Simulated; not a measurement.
AgAu: the effect of functional

AgAu:

```xyz
2
Lattice="2.8955 0.0000 0.0000 -1.4477 2.5076 0.0000 0.0000 0.0000 4.6334" Properties=species:S:1:pos:R:3 pbc="T T T"
Au    1.4477    0.8359    0.0000
Ag    0.0000    0.0000    2.3167
```

The cell comes from a database or a generator and needn't be the stable form of this composition.

The cell isn't the ideal one: volume scaled by 0.96.

Alike in all runs:

```yaml
Program: an electronic-structure code
Task: single point
Potentials_or_basis: built-in PAW
k_mesh: 10 × 10 × 6
Occupations: fermi-dirac, width 0.05 eV
Spin: no spin polarisation
```

Question: One run gave: pressure 0.3 GPa. Which functional did it use?
A. LDA
B. r2SCAN
C. PBEsol

Answer: C.

```tsv
functional	cutoff	pressure (GPa)
LDA	420 eV (not typed: the program's choice for these potentials)	-4.5
PBEsol	420 eV (not typed: the program's choice for these potentials)	0.3
r2SCAN	500 eV (not typed: the program's choice for these potentials)	5.3
```

Caveats: the PAW data sets come from PBE, with cores solved anew for the run's functional, which leaves a small shift of forces and pressure.

Wall-clock times with 2 atoms in the input: LDA single point, 3 s; PBEsol single point, 3 s; r2SCAN single point, 5.5 s. They ran on one thread of Intel Xeon at 2.3 GHz. Each time covers all that its run computed. The hosts were shared, and the program was a development build.
